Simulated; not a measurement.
# Calculated with an electronic-structure code: LiF, vacancy hop by nudged elastic band

The command:

```bash
dft run input.yaml --threads 4 --pin off --max-ram 8192MiB --backend cpu --events-out ev --progress --plain --runs-dir out
```

Input:

```yaml
crystal:
  lattice:
    - [0.0, 3.9860861, 3.9860861]
    - [3.9860861, 0.0, 3.9860861]
    - [3.9860861, 3.9860861, 0.0]
  atoms:
    - { symbol: Li, position: [0.00351011, -0.00062643, -0.00018029] }
    - { symbol: F, position: [0.25285694, 0.25222056, 0.25361221] }
    - { symbol: Li, position: [0.00213652, 0.00264268, 0.49487586] }
    - { symbol: F, position: [0.25034792, 0.24771062, 0.75235779] }
    - { symbol: Li, position: [0.00117565, 0.50241746, -0.00307689] }
    - { symbol: F, position: [0.25356517, 0.74902392, 0.25765426] }
    - { symbol: Li, position: [0.00521786, 0.49942496, 0.49703742] }
    - { symbol: F, position: [0.24877624, 0.74479919, 0.75014073] }
    - { symbol: Li, position: [0.50265621, 0.0088707, -0.00487078] }
    - { symbol: F, position: [0.75332972, 0.2513502, 0.25325751] }
    - { symbol: Li, position: [0.49959314, 0.0037593, 0.50408364] }
    - { symbol: F, position: [0.75214924, 0.25277368, 0.74694757] }
    - { symbol: Li, position: [0.50057682, 0.50123247, -0.00057308] }
    - { symbol: F, position: [0.75162363, 0.75510839, 0.24567037] }
    - { symbol: F, position: [0.74534022, 0.75520254, 0.74994299] }
kpoints:
  mp_grid: { grid: [3, 3, 3] }
magnetization:
  spin_polarized: false
scf:
  occupations: { method: fermi_dirac, width: 0.05 }
hamiltonian:
  pseudopotentials: { kind: paw }
  xc: pbe
basis:
  ecutwfc: 420
neb:
  images: 3
  relax_end_points: true
  climbing: true
  f_tol: 0.05
  max_iterations: 40
  order_check: false
  final_atoms:
    - { symbol: Li, position: [0.00351011, -0.00062643, -0.00018029] }
    - { symbol: F, position: [0.25285694, 0.25222056, 0.25361221] }
    - { symbol: Li, position: [0.00213652, 0.00264268, 0.49487586] }
    - { symbol: F, position: [0.25034792, 0.24771062, 0.75235779] }
    - { symbol: Li, position: [-0.49485629, 0.49800069, 0.49961099] }
    - { symbol: F, position: [0.25356517, 0.74902392, 0.25765426] }
    - { symbol: Li, position: [0.00521786, 0.49942496, 0.49703742] }
    - { symbol: F, position: [0.24877624, 0.74479919, 0.75014073] }
    - { symbol: Li, position: [0.50265621, 0.0088707, -0.00487078] }
    - { symbol: F, position: [0.75332972, 0.2513502, 0.25325751] }
    - { symbol: Li, position: [0.49959314, 0.0037593, 0.50408364] }
    - { symbol: F, position: [0.75214924, 0.25277368, 0.74694757] }
    - { symbol: Li, position: [0.50057682, 0.50123247, -0.00057308] }
    - { symbol: F, position: [0.75162363, 0.75510839, 0.24567037] }
    - { symbol: F, position: [0.74534022, 0.75520254, 0.74994299] }
```

Origin of the cell: a database entry, scaled a little.

The cell is 2×2×2 cells of LiF with one Li taken out; atom 5 (Li) hops into the empty site, 2.81 Å away before the end points are relaxed. All atoms were shaken by about 0.02 Å first.

Output (shortened):

```
Warning: neb: disabling space-group detection — the band's intermediate images generally break the endpoint symmetry, so no spatial operation reduces the k-mesh or symmetrises the density, ex […]
Pseudopotentials: kind: paw
Pseudopotential: Li, paw, valence charge 3, recommended cutoff 420 eV (normal), Li.paw
Pseudopotential: F, paw, valence charge 7, recommended cutoff 420 eV (normal), F.paw
Functional definition: PBE
  exchange = pbe_x(kappa = kappa, mu = beta*pi^2/3)
  correlation = pbe_c(beta = beta)
parallel-image band execution: 2 concurrent image workers
NEB image 0
Crystal: 15 atoms, lattice volume = 126.669 Å³
Basis set: ecut = 420 eV, 2445 PW (Γ), exchange–correlation on 80×80×80 points (8 copies of the dense FFT grid, shifted against one another)
Bands: 54, of which v1, the nominal top of the filled ones, is band 39 counted from 1 (38 counted from 0)
[… 6 lines left out …]
Initial density: superposition of atomic densities (neutral atoms: chi_scale 0, normalization atom), corrected by the library's trained network
Functional: x = pbe(κ = 0.804, μ = 0.219515), c = pbe(β = 0.066725)
SCF iter   1: F=—  HF=-7917.821671 eV  Δρ=1.11e-2  dr2=1.19e-1  defer=50
SCF iter   2: F=—  HF=-7917.798210 eV  Δρ=5.24e-3  dr2=3.36e-2  defer=119
SCF iter   3: F=—  HF=-7917.795219 eV  Δρ=2.61e-3  dr2=7.63e-3  defer=119
[… 4 lines left out …]
SCF iter   8: F=—  HF=-7917.794614 eV  Δρ=2.93e-5  dr2=9.13e-7  defer=119
SCF iter   9: F=—  HF=-7917.794614 eV  Δρ=1.57e-5  dr2=3.22e-7  defer=119
SCF iter  10: F=-7917.794614 eV  HF=-7917.794614 eV  Δρ=8.48e-6  dr2=8.74e-8
NEB iter   1: max|band force component| = 3.293e0 eV/Å  barrier→ = 1.8235 eV  barrier← = 1.8235 eV  Δτ_max = 0.0746 Å  (62 SCF iters)
NEB iter   2: max|band force component| = 1.799e0 eV/Å  barrier→ = 1.1957 eV  barrier← = 1.1957 eV  Δτ_max = 0.0954 Å  (30 SCF iters)
NEB iter   3: max|band force component| = 3.740e-1 eV/Å  barrier→ = 0.8307 eV  barrier← = 0.8307 eV  CI = image 2  Δτ_max = 0.0372 Å  (32 SCF iters)
NEB iter   4: max|band force component| = 8.728e-2 eV/Å  barrier→ = 0.7754 eV  barrier← = 0.7753 eV  CI = image 2  Δτ_max = 0.0251 Å  (32 SCF iters)
NEB iter   5: max|band force component| = 4.895e-2 eV/Å  barrier→ = 0.7651 eV  barrier← = 0.7651 eV  CI = image 2  Δτ_max = 0.0000 Å  (28 SCF iters)
--- NEB band (5 images, 5 band iterations, 184 SCF iterations, 52 more in tests of the images' electronic states and relaxations of end points) ---
  forward barrier  = 0.765083 eV
  backward barrier = 0.765055 eV
  lagrangian_above_aufbau_ev (what the smearing adds, to first order; not taken off the barriers): saddle image -0.069841 eV, end points -0.085258 and -0.085239 eV
  climbing image's point = of an order that was not read
  energies are F+E_penalty+E_count in eV, relative to image 0
  image     s (Å)  Δ vs image 0  max|band force component| (eV/Å)
      0    0.0000      0.000000                                 —
      1    0.7427      0.319408                          4.173e-2
  *   2    1.4850      0.765083                          4.895e-2
      3    2.2267      0.319889                          4.159e-2
      4    2.9687      0.000028                                 —
```

The converged band:

| image | path over all atoms (Å) | ΔF (eV) | Li x | y | z (Å) |
| --- | --- | --- | --- | --- | --- |
| 0 | 0.00 | 0.000 | 2.00 | 0.01 | 2.01 |
| 1 | 0.74 | 0.319 | 2.47 | 0.01 | 1.53 |
| 2 | 1.49 | 0.765 | 3.00 | 0.01 | 1.01 |
| 3 | 2.23 | 0.320 | 3.52 | 0.01 | 0.49 |
| 4 | 2.97 | 0.000 | 3.99 | 0.01 | 0.01 |

Relaxed start, forces in eV/Å:

```xyz
15
Lattice="0.000 3.986 3.986 3.986 0.000 3.986 3.986 3.986 0.000" Properties=species:S:1:pos:R:3:forces:R:3 pbc="T T T" image=0
Li    0.006    0.005    0.013    0.000    0.000    0.000
F     1.999    1.998    2.006    0.000    0.000    0.000
Li    1.999    1.999    0.013    0.000   -0.001    0.000
F     3.992    3.991    1.946    0.000    0.000    0.000
Li    1.999    0.005    2.006    0.000    0.000    0.000
F     3.992    1.938    3.999    0.000    0.000    0.000
Li    3.992    1.998    2.006    0.000    0.000    0.000
F     6.046    3.991    3.999    0.000    0.000    0.000
Li    0.006    1.998    2.006    0.000    0.000    0.000
F     1.939    3.991    3.999    0.000    0.000    0.000
Li    1.999    3.991    2.006    0.000    0.000    0.000
F     3.992    6.045    3.999    0.000    0.000    0.000
Li    1.999    1.998    3.999    0.000    0.000    0.000
F     3.992    3.991    6.053    0.000    0.000    0.000
F     5.985    5.984    5.992    0.000    0.000    0.000
```

Highest image (2), forces in eV/Å:

```xyz
15
Lattice="0.000 3.986 3.986 3.986 0.000 3.986 3.986 3.986 0.000" Properties=species:S:1:pos:R:3:forces:R:3 pbc="T T T" image=2
Li   -0.023    0.006    0.041    0.005    0.000   -0.005
F     2.049    1.925    1.956   -0.007   -0.013    0.007
Li    1.925    2.120   -0.061   -0.007    0.014   -0.008
F     3.923    3.992    1.937   -0.010    0.000   -0.010
Li    2.995    0.005    1.009    0.000   -0.001    0.000
F     3.941    2.074    4.049    0.007    0.014   -0.006
Li    4.066    2.120    2.080    0.008    0.014    0.008
F     6.054    3.992    4.068    0.010    0.000    0.010
Li    0.080    1.878    2.080    0.008   -0.014    0.008
F     1.820    3.993    3.820    0.049    0.001    0.049
Li    2.027    3.992    1.977   -0.005    0.000    0.005
F     3.942    5.911    4.049    0.007   -0.013   -0.007
Li    1.925    1.879    3.925   -0.008   -0.014   -0.008
F     4.171    3.992    6.171   -0.049    0.001   -0.049
F     6.035    6.060    5.942   -0.007    0.014    0.007
```

Relaxed end, forces in eV/Å:

```xyz
15
Lattice="0.000 3.986 3.986 3.986 0.000 3.986 3.986 3.986 0.000" Properties=species:S:1:pos:R:3:forces:R:3 pbc="T T T" image=4
Li    0.005    0.007    0.012    0.002    0.000    0.001
F     1.999    2.061    2.006   -0.001    0.003    0.002
Li    1.997    1.999    0.014    0.005    0.002   -0.003
F     3.932    3.993    2.005   -0.006   -0.001    0.001
Li    3.991    0.006    0.014    0.002    0.004   -0.003
F     3.992    2.001    3.999   -0.002   -0.003    0.002
Li    3.991    2.000    2.006    0.003    0.000   -0.003
F     5.985    3.994    4.058    0.000   -0.002    0.006
Li    0.006    1.999    2.007    0.000    0.001   -0.002
F     1.999    3.994    3.939   -0.001   -0.002   -0.003
Li    1.999    3.993    2.006    0.001    0.001   -0.001
F     3.992    5.986    3.999   -0.002   -0.001    0.001
Li    1.999    2.000    3.999   -0.001    0.000   -0.001
F     4.052    3.993    5.991    0.003    0.000    0.002
F     5.985    5.926    5.991   -0.002   -0.003    0.002
```

Barrier of this path: 0.77 eV forwards, 0.77 eV backwards, after 5 band iterations.

Caveats: no moments, though an odd count or open d shells may carry them; the k mesh is coarse if the cell is a metal; a small cell with a neutral vacancy and no spin, whose shape can make like sites unlike; the cell is held at a rescaled volume, and strain moves barriers; the hop was drawn among near neighbours and need not be the easiest path; few images and a loose tolerance, and neither the top nor the ends were tested for their order.

The run took 61 s on 4 threads of Intel(R) Xeon(R) CPU @ 2.60GHz (Ice Lake), on a shared host, peak memory 0.78 GiB, from the program's own first density.
